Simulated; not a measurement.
Crystal: CuS.

```
Cu S
1.0
     0.00000    2.58003    2.58003
     2.58003    0.00000    2.58003
     2.58003    2.58003    0.00000
Cu S
1 1
Direct
  0.75000 0.75000 0.75000
  0.00000 0.00000 0.00000
```

Measurements of this composition are mostly on another form, of space group No. 194.

A run of the program on this cell left the log below. Logs are shortened: lines on timing, memory, paths and dates and some standing lists are left out, and cuts for length are marked.

```text
Warning: RAYON_NUM_THREADS=2 ignored (pool sized by the plan → 2); use --threads N
Engine: dft, aarch64-unknown-linux-gnu
Pseudopotentials: kind: paw
Pseudopotential: Cu, paw, valence charge 19, recommended cutoff 500 eV (meta_gga), Cu.paw
Pseudopotential: S, paw, valence charge 6, recommended cutoff 500 eV (meta_gga), S.paw
Functional definition: r2SCAN
  parameter k0 = 0.174
  parameter k1 = 0.065
  parameter a1 = 4.9479
  exchange = r2scan_x(k0 = k0, k1 = k1, a1 = a1)
  correlation = r2scan_c
Crystal: 2 atoms, lattice volume = 34.348 Å³
Basis set: ecut = 500 eV, 893 PW (Γ), exchange–correlation on 108×108×108 points (64 copies of the dense FFT grid, shifted against one another)
Bands: 17, of which v1, the nominal top of the filled ones, is band 13 counted from 1 (12 counted from 0)
Symmetry: 24 space group operations
Space group: F-43m (ITA 216), of the structure as read, at distance tolerance 3.3e-5 Å
k-points: 35 of 729 (time reversal used)
Non-local potential: Cu, projectors of the file, l = 0: 3, l = 1: 2, l = 2: 3, l = 3: 1
Non-local potential: S, projectors of the file, l = 0: 2, l = 1: 2, l = 2: 2
PAW form: soft (Blöchl's): semilocal exchange-correlation on the pseudo side does not see the compensation charge
PAW frozen core: Cu, regenerated for the run's functional (the file was generated under x = pbe(κ = 0.804, μ = 0.2195149727645171), c = pbe(β = 0.06672455060314922))
PAW frozen core: S, regenerated for the run's functional (the file was generated under x = pbe(κ = 0.804, μ = 0.2195149727645171), c = pbe(β = 0.06672455060314922))
PAW one-centre angular grid: Cu, 590 points (default); XC on 160 Gauss nodes
PAW one-centre angular grid: S, 302 points (default); XC on 160 Gauss nodes
Initial density: superposition of atomic densities (neutral atoms: chi_scale 0, normalization atom), corrected by the library's trained network
Initial wavefunctions: pseudopotential atomic-orbital guess
Functional: x = r2scan, c = r2scan; τ floored in thin density (d = 2e-4 eV/Å³)
SCF iter   1: F=—  HF=-7537.627871 eV  |F-HF|=—  |Δ(HF+E_count)|=         —  Δρ=2.55e-2  dr2=1.34e-1  dr2_τ=4.74e-3  ethr=1.77e-3  ⟨swp⟩=5.3  Hψ=3062  notcnv=0
preconditioner: auto → LDOS  [metal: Δε(μ)=0.089 eV  Ē_g=11.699 eV  σ=0.050 eV  W_gap=0.38  n_scr=14 (ndim 8)  ℏωp=26.1 eV  f_vac=0.049  D(μ)=1.83/eV (n_scr^D=14)  β→1.0]
SCF iter   2: F=—  HF=-7537.623253 eV  |F-HF|=—  |Δ(HF+E_count)|=   4.62e-3  Δρ=6.61e-3  dr2=1.38e-2  dr2_τ=3.36e-4  ethr=5.36e-4  ⟨swp⟩=2.3  Hψ=1275  notcnv=0
[... 73 lines left out ...]
SCF converged after 7 iterations
Free energy (F): -7537.355184 eV
Harris-Foulkes:  -7537.355184 eV  (|F-HF|=2.73e-12)
Internal energy: -7537.342348 eV  (E = F + TS)
E sigma→0 (E₀):  -7537.348766 eV
Entropy (-TS):   -0.012836 eV (-6.418 meV/atom)
Fermi energy:    10.703478 eV
--- Per-component energies (eV) ---
  E_band       = -485.477863
  E_kinetic    = 409.765877
  E_local      = -5321.111312  (includes V_loc(G=0)·N_el)
  E_nonlocal   = 419.813059
  E_hartree    = 2350.837287
  E_xc         = -177.719349
  E_vxc        = -222.478897  (∫ρ·V_xc dr)
  E_paw        = -2282.747246  (= ΣΔE_a)
  E_vpaw       = -486.740618  (= ΣTr[D̂ρ^β])
  E_aug_tail   = 0.000158  (compensation charges beyond the density's cutoff)
  E_vtau       = 13.599308  (kinetic-family band-sum trace: ∫τ·v_τ [+ j·A + Jᵃ·Aᵃ] dr)
  E_ewald      = -2935.769948
  E_core_change = -0.410875  (= ΣΔE_core)
  E_smearing   = -0.012836  (= −TS)
  E_closure    = 0.000000  (closes the sum)
  Σ components = -7537.355184   (vs F -7537.355184, Δ=0.00e0)
--- Forces (eV/Å), atoms counted from 1 ---
  atom   1  Cu     0.00000000     0.00000000     0.00000000
  atom   2  S      0.00000000     0.00000000     0.00000000
  max |Σ_I F_I| component: 6.48e-17 eV/Å
--- Stress (GPa, compression-positive) ---
       19.957505       0.000000       0.000000
        0.000000      19.957505       0.000000
       -0.000000       0.000000      19.957505
  P = ⅓ Tr σ = 19.9575 GPa (199.575 kbar)
--- Band table (eV; the first three rows and the last of 35) ---
  k-point 0: bands = ["-106.2294", "-62.0452", "-62.0452", "-62.0452", "-4.9632", "5.3908", "5.3908", "5.3908", "7.3442", "7.3442", "12.3791", "12.3791", "12.3791", "15.6686", "18.3009", "18.3009", "18.3009"]
  k-point 1: bands = ["-106.2294", "-62.0455", "-62.0452", "-62.0452", "-4.8205", "5.2489", "5.4276", "5.4276", "7.3355", "7.3355", "11.4461", "12.1774", "12.1774", "16.2643", "18.4233", "18.6020", "18.6020"]
  k-point 2: bands = ["-106.2294", "-62.0462", "-62.0454", "-62.0454", "-4.4282", "4.8570", "5.5141", "5.5141", "7.3343", "7.3343", "9.8407", "11.7142", "11.7142", "16.5820", "19.0851", "19.0851", "19.4150"]
  k-point 34: bands = ["-106.2293", "-62.0471", "-62.0466", "-62.0461", "-2.9647", "4.5744", "5.0565", "6.1063", "7.2299", "7.4022", "7.9284", "8.2491", "9.2844", "17.5717", "19.2396", "19.8606", "21.6322"]
--- Relaxed structure (5 steps of the walk, 5 accepted, 1 SCFs on fresh bases) ---
  F+E_penalty+E_count = -7537.35518389 eV   max|allowed force component| = 2.082e-17 eV/Å   (the final SCF, on the basis selected at the relaxed cell)
  cell:  # Å, volume = 29.6349 Å³
    - [-1.2126727714068151e-32, 2.456165339787101, 2.456165339787101]
    - [2.456165339787101, 1.3351595258546343e-32, 2.456165339787101]
    - [2.456165339787101, 2.456165339787101, 6.826333412263341e-33]
  atoms:
    - { symbol: Cu, position: [0.7499999999999999, 0.7499999999999999, 0.7499999999999999] }
    - { symbol: S, position: [3.607966182210699e-33, -2.3638399124828715e-33, -1.5675990998570622e-33] }
```

Task: Write the input and the command behind it.

Result: Relaxation of cell and atoms with r2SCAN, no spin polarisation. The files as run (others can give the same):

input.yaml
```yaml
crystal:
  lattice:
    - [0.0, 2.5800301133, 2.5800301133]
    - [2.5800301133, 0.0, 2.5800301133]
    - [2.5800301133, 2.5800301133, 0.0]
  atoms:
    - { symbol: Cu, position: [0.75, 0.75, 0.75] }
    - { symbol: S, position: [0.0, 0.0, 0.0] }
hamiltonian:
  xc: r2scan
  pseudopotentials: { kind: paw }
kpoints:
  mp_grid: { grid: [9, 9, 9] }
scf:
  occupations: { method: fermi_dirac, width: 0.05 }
output:
  forces: true
  stress: true
  eigenvalues: true
  write_density: true
  write_potential: true
  elf: true
  volumetric_format: npy
relax:
  f_tol: 0.01
  max_steps: 40
  cell: { stress_tol: 0.05, p_target: 20.0 }
```

Potentials or basis: built-in PAW.
Run with:
```console
$ dft run input.yaml --threads 2 --pin off --max-ram 5632MiB --backend cpu --events-out ev --progress --plain --runs-dir out
```

Caveat: the plane-wave basis is chosen anew once the cell has moved, so the energies of steps on either side of that aren't comparable; the run has no spin polarisation; the PAW data sets come from PBE, with cores solved anew for the run's functional, which leaves a small shift of forces and pressure.

Run time: the r2SCAN cell relaxation behind this (2 atoms in its input) needed 22 s of wall time on 2 threads of Arm Neoverse V1, with a peak memory of 0.41 GiB. The host was shared with other jobs. The program was a development build.
